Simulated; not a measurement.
Ionic part of the dielectric constant of YOF, mode by mode

Computed with DFT PBEsol, scalar-relativistic, plane waves, PAW. Plane waves to 420 eV; Γ-centred k mesh 6×6×6; fixed occupations. No spin polarisation. Phonons by linear response, acoustic sum rule imposed.

Symmetry: R-3m, No. 166, trigonal system. Conventional cell: a = 3.774 Å, b = 3.774 Å, c = 18.820 Å, α = 90.00°, β = 90.00°, γ = 120.00°. Y (site symmetry 3m) is surrounded by 4 O at 2.25 Å and 4 F at 2.42 Å. O (site symmetry 3m) is surrounded by 4 Y at 2.25 Å. F (site symmetry 3m) has 4 Y at 2.42 Å and 3 F at 2.58 Å and 3 O at 2.70 Å as nearest neighbours.

The primitive cell has V = 77.38 Å³ and ε∞,yy = 3.567. Each polar mode adds Δε = (4.92064×10⁷/V)·S/ν² along y, with S its oscillator strength in e²/amu, ν in cm⁻¹ and V in Å³.

Task: From these modes, find each Δε and ε0,yy.
| ν (cm⁻¹) | S_yy (e²/amu) |
| --- | --- |
| 227.2 | 0.5866 |
| 412.2 | 0.6572 |

Result:
```
ν (cm⁻¹)    Δε
   227.2  7.22
   412.2  2.46
```

The sum is 9.683, so ε0,yy = 13.25; the run's tensor has 13.25.

Task: Where do the longitudinal modes lie for a wave vector along y?

Result: At 305, 592 cm⁻¹. The Lyddane–Sachs–Teller product Π(ν_LO/ν_TO)² = 3.71 matches ε0/ε∞ = 3.71.

Lattice polarisation dominates the in-plane static response: the ionic part, 9.683, far exceeds the electronic 3.567. Most of it comes from the mode at 227.2 cm⁻¹, although its oscillator strength is slightly the smaller of the two. The imbalance therefore reflects a soft restoring force rather than a larger mode dipole, since the contribution scales with the inverse square of the frequency. The softer mode probably has more Y–F character and the stiffer one more Y–O character, in line with the shorter bonds to the more highly charged oxide ion, but only the eigenvectors could confirm this.

The longitudinal modes show the opposite weighting, with much the larger upward shift at the top of the spectrum. With nearly equal strengths, this points to mixing of the two transverse patterns by the macroscopic field, which concentrates the polar character in the upper longitudinal mode. Trigonal symmetry extends the result to every in-plane direction, but the response along c involves different polar modes and remains undetermined.

Time and hardware: a run of the PBEsol phonon calculation behind this took 8.9 min of wall time on 2 threads of Arm Neoverse V1, with a peak memory of 1.3 GiB. The command was `dft run input.yaml --threads 2 --pin off --max-ram 7168MiB --backend cpu --events-out ev --progress --plain --runs-dir out`. The host was shared, and the program was a development build.
